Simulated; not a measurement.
# TiH2: one crystal by all-electron and frozen-core methods

Does the method matter for TiH2? The same cell, functional and mesh are run with LAPW, all electrons, PAW on the default files and all-electron PAW on datasets made for the crystal.

Computed with an electronic-structure code (DFT PBE, scalar-relativistic, unless a step's input says otherwise).

## Step 1: Starting point

The structure is cubic, space group Fm-3m (No. 225). The conventional cell has a = 4.432 Å, b = 4.432 Å, c = 4.432 Å, α = 90.00°, β = 90.00°, γ = 90.00°. Ti (site symmetry m-3m) has 8 H at 1.92 Å as nearest neighbours. H (site symmetry -43m) is surrounded by 4 Ti at 1.92 Å.

Coordinates:

```cif
data_structure
_symmetry_space_group_name_H-M 'P 1'
_symmetry_Int_Tables_number 1
_cell_length_a 3.1336
_cell_length_b 3.1336
_cell_length_c 3.1336
_cell_angle_alpha 60.000
_cell_angle_beta 60.000
_cell_angle_gamma 60.000
_cell_volume 21.76
loop_
_atom_site_label
_atom_site_type_symbol
_atom_site_fract_x
_atom_site_fract_y
_atom_site_fract_z
_atom_site_occupancy
Ti1 Ti 0.00000 0.00000 0.00000 1
H1 H 0.25000 0.25000 0.25000 1
H2 H 0.75000 0.75000 0.75000 1
```

The structure is an experimental refinement, used without relaxation.

Atoms are numbered in the order of the input: Ti1, H2, H3.

## Step 2: LAPW, all electrons

The input, input.yaml:

```yaml
crystal:
  lattice:
    - [0.0, 2.2158, 2.2158]
    - [2.2158, 0.0, 2.2158]
    - [2.2158, 2.2158, 0.0]
  atoms:
    - { symbol: Ti, position: [0.0, 0.0, 0.0] }
    - { symbol: H, position: [0.25, 0.25, 0.25] }
    - { symbol: H, position: [0.75, 0.75, 0.75] }
kpoints:
  mp_grid: { grid: [13, 13, 13] }
  band_path:
    path:
      - [0.0, 0.0, 0.0]
      - [0.5, 0.0, 0.5]
      - [0.625, 0.25, 0.625]
      - [0.375, 0.375, 0.75]
      - [0.0, 0.0, 0.0]
      - [0.5, 0.5, 0.5]
      - [0.5, 0.25, 0.75]
      - [0.5, 0.0, 0.5]
    npoints: 8
scf:
  occupations: { method: fermi_dirac, width: 0.03 }
hamiltonian:
  xc: pbe
  pseudopotentials: { kind: all_electron, lapw: { basis_error: 0.001 } }
output:
  forces: true
  stress: true
  eigenvalues: true
  populations: true
  dos: { projected: true, de: 0.2, e_range: [-14, 8] }
```

## Step 3: PAW on the default files

Changes to input.yaml since step 2:

```diff
@@ -26,3 +26,3 @@
   xc: pbe
-  pseudopotentials: { kind: all_electron, lapw: { basis_error: 0.001 } }
+  pseudopotentials: { kind: paw }
 output:
@@ -31,3 +31,5 @@
   eigenvalues: true
+  efg: { contact_densities: true }
   populations: true
+  bader: true
   dos: { projected: true, de: 0.2, e_range: [-14, 8] }
```

## Step 4: All-electron PAW on datasets made for the crystal

Changes to input.yaml since step 3:

```diff
@@ -26,3 +26,3 @@
   xc: pbe
-  pseudopotentials: { kind: paw }
+  pseudopotentials: { kind: all_electron, datasets: crystal }
 output:
@@ -32,4 +32 @@
   efg: { contact_densities: true }
-  populations: true
-  bader: true
-  dos: { projected: true, de: 0.2, e_range: [-14, 8] }
```

(Steps that only read results are left out.)

What does the calculation give? Wanted: pressure; gap; Bader charges.

As calculated:

| quantity | value |
| --- | --- |
| pressure | LAPW -0.89, PAW -0.86, crystal datasets -0.89 GPa |
| gap (LAPW) | none |
| Bader charges (PAW) | Ti1 +1.40, H2 -0.70 e |

What this shows: The pressure of -0.9 GPa pushes the cell to shrink, with the atoms held in place. Bands reach the Fermi level, so no gap opens at this level of theory, which can close a small real gap. Ti 3d carries the largest share, 100 %, of the projected states within 0.3 eV of the Fermi level. The projection holds only the free atom's occupied shells (Ti 4s, Ti 3d, H 1s in this range). In pressure, PAW differs from LAPW by +0.03 GPa.

Timing: 3 timed runs behind this (inputs of 3 atoms) took 6.7 to 15 s of wall time each, on one thread (processor not recorded). The program was a development build.
